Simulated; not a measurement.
**Mg2Ge under changes of volume**

One of the cells (21.621 Å³/atom); the others are scaled copies at fixed shape and fractional positions:

```
Ge Mg
1.0
     0.00000    3.18900    3.18900
     3.18900    0.00000    3.18900
     3.18900    3.18900    0.00000
Ge Mg
1 2
Direct
  0.00000 0.00000 0.00000
  0.75000 0.75000 0.75000
  0.25000 0.25000 0.25000
```

- Program: an electronic-structure code
- Functional: r2SCAN
- Potentials or basis: built-in PAW
- Cutoff: 500 eV (not typed: the program's choice for these potentials)
- k mesh: 7 × 7 × 7
- Occupations: fermi-dirac, width 0.05 eV
- Spin: no spin polarisation

| volume (Å³/atom) | energy over the lowest point (meV/atom) | pressure (GPa) | gap on the mesh (eV) |
| --- | --- | --- | --- |
| 20.324 | 12.27 | 3.5 | 0.54 |
| 20.756 | ? | ? | ? |
| 21.188 | 0.71 | 0.8 | 0.57 |
| 21.621 | 0.00 | -0.3 | 0.58 |
| 22.053 | 2.25 | -1.3 | 0.59 |
| 22.486 | 7.16 | -2.3 | 0.61 |
| 22.918 | 14.49 | -3.1 | 0.62 |

Q: What does the run at 20.756 Å³/atom give?

A: Energy over the lowest point 4.68 meV/atom; pressure 2.1 GPa; gap on the mesh 0.55 eV.

Worked out: A Birch-Murnaghan fit of order 3 (a polynomial in V^(-2/3)) to the other rows has its minimum at 21.50 Å³/atom with B0 = V·E''(V) = 56 GPa and B' = 4.0. It gives 4.68 meV/atom at 20.756 Å³/atom, against the run's 4.68, and -dE/dV = 2.1 GPa, against 2.1. A straight line through the other rows of the gap, of slope 0.663 eV per unit of ln V, gives 0.55 eV, against the run's 0.55.

Energies are extrapolated to zero smearing.

Caveats: odd divisions of the mesh miss points on the zone boundary, where band edges often lie, so the gap on the mesh can be too wide; the PAW data sets come from PBE, with cores solved anew for the run's functional, which leaves a small shift of forces and pressure.

A mesh can miss the band edges. Spin-orbit coupling on Ge is left out.

Run times: 7 timed runs behind this (r2SCAN single point; inputs of 3 atoms) needed 4.2 to 4.4 s of wall time each (median 4.3 s), on 2 threads of Arm Neoverse N1. Launch command: `dft run input.yaml --threads 2 --pin off --max-ram 5632MiB --backend cpu --events-out ev --progress --plain --runs-dir out`. The hosts were shared, so the times are rough. The program was a development build.
